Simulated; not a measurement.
Runs of the program on FeI2. It takes space group P-3m1 (No. 164, trigonal). Conventional cell: a = 4.040 Å, b = 4.040 Å, c = 6.750 Å, α = 90.00°, β = 90.00°, γ = 120.00°. I (site symmetry 3m) has 3 Fe at 2.88 Å as nearest neighbours. Fe (site symmetry -3m) has 6 I at 2.88 Å as nearest neighbours.

| task | level | cell | points for each segment of the path | gap on the mesh (eV) | pressure (GPa) | moment (μB) | relaxed volume (Å³/atom) | largest force (eV/Å) |
| --- | --- | --- | --- | --- | --- | --- | --- | --- |
| band structure | BLYP | as given | 14 | none | 1.7 | 4.00 | - | 0.37 |
| relaxation of cell and atoms | LDA | relaxed | - | - | 0.0 | 3.92 | (c) | - |
| relaxation of cell and atoms | revPBE | relaxed | - | none | 0.0 | 4.00 | 43.62 | - |
| band structure | LDA | as given | 14 | none | (a) | 4.00 | - | 0.88 |
| band structure | revPBE | as given | 14 | none | 0.3 | 4.00 | - | (b) |

Alike in all rows: potentials or basis built-in PAW; spin collinear, ferromagnetic start; k mesh 8 × 8 × 4; cutoff (eV) 420; smearing fermi-dirac 0.05 eV.

**Question.** Estimate the missing entries.

**Answer.** (a) -5.4; (b) 0.50; (c) 27.92.

Caveats: the PAW data sets come from PBE, with cores solved anew for the run's functional, which leaves a small shift of forces and pressure; semilocal functionals often make such compounds metallic where correlation or magnetic order opens a gap, which also shifts bond lengths (some runs); spin-orbit coupling is left out, which moves the levels of the heavy elements (some runs); the cell's inner coordinates are idealised or old, which leaves forces on the atoms (some runs); this functional lacks dispersion, which binds the layers, so the pressure and a relaxed spacing across them are unreliable (some runs); the plane-wave basis is chosen anew once the cell has moved, so the energies of steps on either side of that aren't comparable (some runs); the volume moved by -12 % from the deposited cell, more than functionals usually miss (some runs).

A k mesh can miss the band edges, and the runs leave out spin-orbit coupling on I.

A gap of «none» marks a metal or a gap under the smearing width.

Runs at the PBE level aren't shown here.

Wall times with 3 atoms in the input: BLYP band structure, 23 s; LDA cell relaxation, 24 s; LDA band structure, 47 s; revPBE band structure, 88 s; revPBE cell relaxation, 2.7 min. They ran on 2 threads of various Intel Xeon processors. Launch command: `dft run input.yaml --threads 2 --pin off --max-ram 5632MiB --backend cpu --events-out ev --progress --plain --runs-dir out`. Each time covers all that its run computed. The hosts were shared with other jobs. The program was a development build.
